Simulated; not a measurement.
## How the gradients follow the element M in RbAlH4 and its analogues

The numbers come from a DFT calculation (PBE, plane waves and PAW, scalar-relativistic, 420 eV cutoff). The cells come from the Materials Project (computed, not necessarily observed phases), with the atoms as given. Forces reach 0.2 eV/Å in them. Spin–orbit coupling is left out. All compounds take space group Pnma with the same Wyckoff sites and nearly the same cell shape, and differ in the element M (H, Cl, Br). Sites are named by their Wyckoff letter. V_zz in 10²¹ V/m².

```
 M  compound  source        cell edges (Å)  first shell of Al on c  Al on c: V_zz (η)  Rb on c: V_zz (η)  M on d: V_zz (η)
 H    RbAlH4      MP   9.342, 5.811, 7.562      4 H at 1.62–1.63 Å       -0.55 (0.19)        1.21 (0.61)       0.87 (0.02)
Cl   RbAlCl4      MP  11.238, 7.039, 9.278     4 Cl at 2.13–2.15 Å       -0.37 (0.31)       -1.21 (0.87)      11.25 (0.02)
Br   RbAlBr4      MP  11.828, 7.530, 9.877     4 Br at 2.29–2.32 Å                  ?                  ?                 ?
```

**Question.** Estimate the values withheld for RbAlBr4.

**Answer.** Al on c: -0.40 (0.44); Rb on c: -1.08 (0.52); Br on d: 26.5 (0.03).

Time and hardware: 3 timed runs behind this (inputs of 24 atoms) took 38 s to 2 min of wall time each, on one thread of Arm Neoverse V1 or Intel Xeon Platinum 8175M (Skylake/Cascade Lake). The hosts were shared with other jobs. The program was a development build.
